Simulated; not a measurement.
An input and the part of its output that reports the observables at the nuclei.

The cell is a Materials Project structure (computed, not necessarily an observed phase), atoms as given.

```yaml
crystal:
  lattice:
    - [0.0, 4.665911, 4.665911]
    - [4.665911, 0.0, 4.665911]
    - [4.665911, 4.665911, 0.0]
  atoms:
    - { symbol: Cd, position: [0.625, 0.125, 0.125] }
    - { symbol: Cd, position: [0.125, 0.625, 0.125] }
    - { symbol: Cd, position: [0.125, 0.125, 0.625] }
    - { symbol: Cd, position: [0.125, 0.125, 0.125] }
    - { symbol: Sn, position: [0.5, 0.5, 0.5] }
    - { symbol: Sn, position: [0.75, 0.75, 0.75] }
    - { symbol: O, position: [0.872538, 0.3758206667, 0.3758206667] }
    - { symbol: O, position: [0.3758206667, 0.872538, 0.3758206667] }
    - { symbol: O, position: [0.3758206667, 0.3758206667, 0.872538] }
    - { symbol: O, position: [0.3758206667, 0.3758206667, 0.3758206667] }
    - { symbol: O, position: [0.377462, 0.8741793333, 0.8741793333] }
    - { symbol: O, position: [0.8741793333, 0.377462, 0.8741793333] }
    - { symbol: O, position: [0.8741793333, 0.8741793333, 0.377462] }
    - { symbol: O, position: [0.8741793333, 0.8741793333, 0.8741793333] }
kpoints:
  mp_grid: { grid: [5, 5, 5] }
scf:
  occupations: { method: fermi_dirac, width: 0.02 }
hamiltonian:
  xc: pbe
  pseudopotentials: { kind: paw }
output:
  forces: true
  stress: true
  populations: true
  efg:
    quadrupole_moments_barn: { Sn: -0.132, O: -0.02558 }
    contact_densities: true
```

The quadrupole moment typed for Sn is that of the 23.9 keV Mössbauer state of ¹¹⁹Sn; the ground state has I = 1/2 and no quadrupole moment.

```sh
dft run input.yaml --threads 1 --pin off --max-ram 2560MiB --backend cpu --events-out ev --progress --plain --runs-dir out
```

Of the output, the block on the nuclei alone is shown; the set-up, the SCF iterations, energies, forces and stress are cut. One atom of each set with nearly equal values is shown.

```
--- PAW observables at the nuclei: V_zz in 10²¹ V/m², potentials from the cell's mean, atoms counted from 1 ---
  atom   1  Cd V_zz =    +4.965040   η = 0.0000   by run symmetry: allowed
            electrostatic potential = -7707.990228 V   contact ρ = 1035858.234826 e/Å³
  atom   5  Sn V_zz =    +0.000000   η = 0.0000   by run symmetry: forbidden   C_q = -0.0000 MHz
            electrostatic potential = -8172.555614 V   contact ρ = 1236278.061282 e/Å³
  atom   7  O  V_zz =   +10.285491   η = 0.0000   by run symmetry: allowed   C_q = -6.3618 MHz
            electrostatic potential = -625.572182 V   contact ρ = 2158.813403 e/Å³
```

Hardware: 1 thread of Intel Xeon Platinum 8259CL CPU @ 2.50GHz (Skylake/Cascade Lake) (x86_64; 32 cores open to the job, memory cap 2.5 GiB, no GPU), a shared host with a load of 0.4 a core. Wall time 17 s, CPU time 17 s, peak memory 0.67 GiB.

Without spin–orbit coupling (the program notes it for Cd and Sn) the gradients can shift by some per cent, and by up to a factor of two, as the program warns. With a gap of 0.12 eV under a smearing of 0.02 eV the band edges are partly filled, so small gradients can hang on the smearing and the k-mesh.
